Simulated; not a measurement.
Runs of the program on BaSi2. It takes space group P-3m1 (No. 164, trigonal). Conventional cell: a = 4.062 Å, b = 4.062 Å, c = 5.409 Å, α = 90.00°, β = 90.00°, γ = 120.00°. Ba (site symmetry -3m) is surrounded by 6 Si at 3.33 Å. Around Si (site symmetry 3m) lie 3 Si at 2.45 Å. The cell is a database's computed one.

| level | gap on the mesh (eV) | pressure (GPa) | relaxed volume (Å³/atom) |
| --- | --- | --- | --- |
| RPBE+D4 | - | 0.0 | 24.81 |
| PBEsol+D3(BJ) | - | 0.0 | (a) |
| PBEsol+D4 | none | 0.0 | 24.06 |
| RPBE+D3(BJ) | none | 0.0 | 19.17 |

Alike in all rows: task relaxation of cell and atoms; potentials or basis built-in PAW; no spin polarisation; cell relaxed; k mesh 8 × 8 × 5; cutoff (eV) 420; smearing fermi-dirac 0.05 eV.

**Question.** Fill in the values left out.

**Answer.** (a) 23.55.

Caveats: the plane-wave basis is chosen anew once the cell has moved, so the energies of steps on either side of that aren't comparable; the PAW data sets come from PBE, with cores solved anew for the run's functional, which leaves a small shift of forces and pressure; pairwise dispersion overbinds metals, which lowers pressure and volume (some runs); the volume moved by over 15 % (some runs).

A k mesh can miss the band edges, and the runs leave out spin-orbit coupling on Ba.

A gap of «none» marks a metal or a gap under the smearing width.

Wall times with 3 atoms in the input: RPBE+D4 cell relaxation, 5.1 s; PBEsol+D4 cell relaxation, 5.5 s; PBEsol+D3(BJ) cell relaxation, 5.8 s; RPBE+D3(BJ) cell relaxation, 7.8 s. They ran on 2 threads of Intel Xeon Platinum 8488C (Sapphire Rapids). Each time covers all that its run computed. The hosts were shared with other jobs. The program was a development build.
